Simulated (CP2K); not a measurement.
## AlAs in CP2K: convergence with cutoff ry

Crystal: AlAs.

```
As Al
1.0
     4.00279    0.00000    0.00000
     2.00140    3.46652    0.00000
     2.00140    1.15551    3.26826
As Al
1 1
Direct
  0.75000 0.75000 0.75000
  0.00000 0.00000 0.00000
```

```yaml
Program: CP2K 2026.2
Task: single point
Functional: RPBE
Potentials_or_basis: POTENTIAL_UZH As GTH-PBE-q5, Al GTH-PBE-q3; TZVP-MOLOPT-PBE-GTH basis
Density_cutoff: 1225 eV
k_mesh: 6 × 6 × 6
Occupations: fermi-dirac, width 0.05 eV
Spin: no spin polarisation
```

These are the settings of the first run; the series varies cutoff ry, with any setting tied to it.

Hardware: 1 thread of AMD EPYC (Zen 3), on a shared host.

| cutoff ry | energy less the tightest run, at zero smearing (meV/atom) | SCF cycles | CPU time (s) | peak memory (GiB) |
| --- | --- | --- | --- | --- |
| 90 Ry | 0.25 | 15 | 52 | 0.22 |
| 140 Ry | 0.07 | 15 | 54 | 0.23 |
| 190 Ry | 0.01 | 15 | 57 | 0.25 |
| 250 Ry | 0.00 | 15 | 53 | 0.26 |
| 320 Ry | 0.00 | 15 | 48 | 0.27 |
| 380 Ry | 0.00 | 15 | 49 | 0.29 |
| 450 Ry | 0.00 | 15 | 56 | 0.31 |
| 560 Ry | 0.00 | 15 | 61 | 0.35 |
| 720 Ry | 0.00 | 15 | 68 | 0.45 |

Against the tightest run, the energy stays within 1 meV/atom from 90 Ry on. The tightest run that finished is the yardstick and may itself not be fully converged.
